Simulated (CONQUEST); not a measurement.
# BaO2 (I4/mmm) in CONQUEST: equation of state, part 2 of 2

CONQUEST 1.3.

## (7) Equation of state, PBEsol, 16.98 Å³/atom (volume scaled by 1.04)

Contents of Conquest_input:

```
IO.Title BaO2
IO.Coordinates coords.dat
IO.FractionalAtomicCoords T
IO.Iprint 2
IO.Iprint_init 1
General.NumberOfSpecies 2
General.PseudopotentialType hamann
AtomMove.TypeOfRun static
AtomMove.FullStress T
Grid.PointsAlongX 40
Grid.PointsAlongY 40
Grid.PointsAlongZ 72
DM.SolutionMethod diagon
Diag.MPMesh T
Diag.GammaCentred T
Diag.MPMeshX 7
Diag.MPMeshY 7
Diag.MPMeshZ 4
Diag.kT 0.00183747
minE.SCTolerance 1e-6
SC.MaxIters 100
IO.AtomChargeOutput T
%block ChemicalSpeciesLabel
1 137.330 Ba
2 16.000 O
%endblock
```

Contents of coords.dat:

```
    7.2785197666     0.0000000000     0.0000000000
    0.0000000000     7.2785197666     0.0000000000
    0.0000000000     0.0000000000    12.9782654906
6
  0.0000000000   0.0000000000   0.0000000000 1 T T T
  0.5000000000   0.5000000000   0.5000000000 1 T T T
  0.0000000000   0.0000000000   0.6093000000 2 T T T
  0.5000000000   0.5000000000   0.1093000000 2 T T T
  0.0000000000   0.0000000000   0.3907000000 2 T T T
  0.5000000000   0.5000000000   0.8907000000 2 T T T
```

Potentials or basis: PseudoDojo NC PBEsol, DZP, grid of 40 × 40 × 72 points.

Started as:

```console
> OMP_NUM_THREADS=1 Conquest
```

The program printed:

```text
Simulation cell dimensions:     7.2785 a0 x     7.2785 a0 x    12.9783 a0

      Atomic coordinates (a0)
         Atom         X         Y         Z  Species
            1    0.0000    0.0000    0.0000        1
            2    3.6393    3.6393    6.4891        1
            3    0.0000    0.0000    7.9077        2
            4    3.6393    3.6393    1.4185        2
            5    0.0000    0.0000    5.0706        2
            6    3.6393    3.6393   11.5597        2

         Monkhorst-Pack mesh:   7 x   7 x   4 gamma-centred
        This calculation includes non-local pseudopotentials,
         with a maximum core radius of     10.78210748

    Job title: BaO2
    Job to be run: static calculation

[... 5 lines left out ...]
      Using Fermi-Dirac smearing

    Integration grid size:     40 x   40 x   72

    Integration grid spacing:  0.182 a0 x 0.182 a0 x 0.180 a0

    Number of species:  2
    --------------------------------------------------------
    |   #  mass (au)  Charge (e)  SF Rad (a0)  NSF  Label  |
    --------------------------------------------------------
    |   1    137.330      10.000       11.100   14  Ba     |
    |   2     16.000       6.000        5.095   13  O      |
    --------------------------------------------------------
          SCF tolerance:                 0.00000100
          SCF iterations:               100

    LibXC version:  6. 2. 2
    Using the GGA functional Perdew, Burke & Ernzerhof SOL
    Using the GGA functional Perdew, Burke & Ernzerhof SOL

           radial cut-off to be used is taken to be max PAO cut-off radius for this species:   10.782107

           greatest ang. mom. for making density from PAOs:  2

           radial cut-off to be used is taken to be max PAO cut-off radius for this species:    4.856058

           greatest ang. mom. for making density from PAOs:  2
    Minimum blocs/proc is     1800. Maximum blocs/proc is     1800
    set_atom_dens: In set_atomic_density, electrons :      44.000000000000
 matrix_size & matrix_size_padH =           80          80

    Screened ion int: energy:     -90.608381012221 Ha

    new_SC_potl: Starting.  Tolerance:  0.10000E-05

    PulayMixSC: Starting Pulay mixing, A_up =  0.500 A_dn =  0.500
    PulayMixSC: Spin non-polarised calculation.
          Harris-Foulkes Energy            :      -122.271754097507880 Ha
          (TS=0 as O(N) or entropic contribution is negligible)
          DFT Total Energy                 :      -122.087318046643844 Ha
          Total number of electrons        :        43.999999999998970
    PulayMixSC: Pulay iteration     1 residual:              0.72675E-02
          Harris-Foulkes Energy            :      -122.196787719469768 Ha
          (TS=0 as O(N) or entropic contribution is negligible)
          DFT Total Energy                 :      -122.162613946130762 Ha
          Total number of electrons        :        44.000006677975279
    PulayMixSC: Pulay iteration     2 residual:              0.31699E-02
          Harris-Foulkes Energy            :      -122.185535383843586 Ha
          (TS=0 as O(N) or entropic contribution is negligible)
          DFT Total Energy                 :      -122.179197316138058 Ha
          Total number of electrons        :        44.000007020331246
    PulayMixSC: Pulay iteration     3 residual:              0.15372E-02
          Harris-Foulkes Energy            :      -122.182820737760451 Ha
          (TS=0 as O(N) or entropic contribution is negligible)
          DFT Total Energy                 :      -122.182664688075377 Ha
          Total number of electrons        :        44.000010050931969
    PulayMixSC: Pulay iteration     4 residual:              0.20985E-03
          Harris-Foulkes Energy            :      -122.182770088951273 Ha
          (TS=0 as O(N) or entropic contribution is negligible)
          DFT Total Energy                 :      -122.182769715405058 Ha
          Total number of electrons        :        44.000011094532887
    PulayMixSC: Pulay iteration     5 residual:              0.20881E-04
          Harris-Foulkes Energy            :      -122.182770458861498 Ha
          (TS=0 as O(N) or entropic contribution is negligible)
          DFT Total Energy                 :      -122.182769878966539 Ha
          Total number of electrons        :        44.000011645862308
    PulayMixSC: Pulay iteration     6 residual:              0.10757E-04
          Harris-Foulkes Energy            :      -122.182770271195352 Ha
          (TS=0 as O(N) or entropic contribution is negligible)
          DFT Total Energy                 :      -122.182770261631731 Ha
          Total number of electrons        :        44.000011680988671
    PulayMixSC: Pulay iteration     7 residual:              0.18068E-05
          Harris-Foulkes Energy            :      -122.182770267151298 Ha
          (TS=0 as O(N) or entropic contribution is negligible)
          DFT Total Energy                 :      -122.182770266789603 Ha
          Total number of electrons        :        44.000011695406968
    PulayMixSC: Pulay iteration     8 residual:              0.35350E-06
    PulayMixSC: Reached SCF tolerance of  0.35350E-06 after      8 iterations
      | Number of electrons      =        44.000012
      |* band energy as 2Tr[K.H] =       -29.639968118627074 Ha
      |  screened ion-ion energy =       -90.608381012221329 Ha
      |  Ha correction           =        -1.144161272333605 Ha
      |  XC correction           =        -0.790256327047330 Ha
      |* Harris-Foulkes energy   =      -122.182770267151298 Ha
      |* DFT total energy        =      -122.182770266789603 Ha
      |  estimated accuracy      =        -0.000000000361695 Ha

    force: Forces on atoms (Ha/a0)
    force:  Atom   X              Y              Z
    force:     1  -0.0000000000   0.0000000000   0.0000000000
    force:     2  -0.0000000000  -0.0000000000  -0.0000000000
    force:     3   0.0000000000   0.0000000000  -0.0067743007
    force:     4   0.0000000000   0.0000000000  -0.0067743007
    force:     5  -0.0000000000   0.0000000000   0.0067743007
    force:     6   0.0000000000   0.0000000000   0.0067743007

    force: Maximum force :        0.00677430(Ha/a0) on atom         6 in z direction
    force: Force Residual:        0.00553119 Ha/a0
    force: Total stress:          3.07818890     0.00000000     0.00000000 GPa
                             0.00000000     3.07818890     0.00000000
                             0.00000000     0.00000000     1.83615161
    force: Average pressure:     -2.66417647 GPa

    force: Finished force
    get_E_and_F: Change in energy during last step of electronic optimisation:  0.40441E-08

    BIBLIOGRAPHY: Please consider citing the following references in the conquest.bib file

    CONQUEST:         Bowler2002pt, Miyazaki2004, Nakata2020
    Basis:            Bowler2019
    DM:               Bowler:2006xr
    Pseudopotentials: Hamann2013, Bowler2019
    XC references from LibXC:
```

What came out:

| Quantity | Value |
| --- | --- |
| Free energy | -3324.7626 eV |
| Pressure | -2.7 GPa |
| Largest force | 0.348 eV/Å |
| Band gap on the k mesh | 1.97 eV |
| Mulliken charges | Ba +1.08; O -0.54 e |

Caveat: Mulliken charges move with the basis; spin-orbit coupling is left out, which moves the levels of the heavy elements; an odd mesh through Γ misses points on the zone boundary, where band edges often lie; the basis of atomic orbitals isn't converged, which shifts pressures, moduli and gaps.

## (8) Equation of state, PBEsol, 17.31 Å³/atom (volume scaled by 1.06)

Conquest_input is that of step 7.

coords.dat: that of step 7 with these lines changed.

```diff
@@ -1,4 +1,4 @@
-    7.2785197666     0.0000000000     0.0000000000
-    0.0000000000     7.2785197666     0.0000000000
-    0.0000000000     0.0000000000    12.9782654906
+    7.3248810150     0.0000000000     0.0000000000
+    0.0000000000     7.3248810150     0.0000000000
+    0.0000000000     0.0000000000    13.0609318310
 6
```

Started as:

```console
> OMP_NUM_THREADS=1 Conquest
```

Hardware: 1 thread of Intel Xeon 6975P-C (Granite Rapids), shared host.

The run converged. Its results:

| Item | Value |
| --- | --- |
| Free energy | -3324.7195 eV |
| Pressure | -4.3 GPa |
| Largest force | 0.499 eV/Å |
| Band gap on the k mesh | 2.00 eV |
| Mulliken charges | Ba +1.07; O -0.54 e |

Caveat: Mulliken charges move with the basis; spin-orbit coupling is left out, which moves the levels of the heavy elements; an odd mesh through Γ misses points on the zone boundary, where band edges often lie; the basis of atomic orbitals isn't converged, which shifts pressures, moduli and gaps.

## (9) Equation of state, PBEsol

Potentials or basis: PseudoDojo NC PBEsol, DZP, grid of 40 × 40 × 72 points.

No new run: the results of the series are fitted here.

Results:

```
Equilibrium volume                        : 16.46 Å³/atom
Bulk modulus at fixed shape and positions : 94 GPa
Pressure derivative of the bulk modulus   : 3.7 (rough: it moves with the points fitted)
```

Energy against volume, from the lowest point:
| volume (Å³/atom) | energy (meV/atom) |
| --- | --- |
| 15.348 | 24.01 |
| 15.674 | 11.50 |
| 16.001 | 3.57 |
| 16.328 | 0.00 |
| 16.654 | 0.46 |
| 16.981 | 4.43 |
| 17.307 | 11.61 |

Caveat: the DZP basis gives volumes some 2 % larger than converged bases do, and moduli off by several per cent; the cell was scaled at fixed shape and fractional positions, which overstates the stiffness of a crystal with free parameters, most of all of layers and chains; the basis of atomic orbitals isn't converged, which shifts pressures, moduli and gaps.
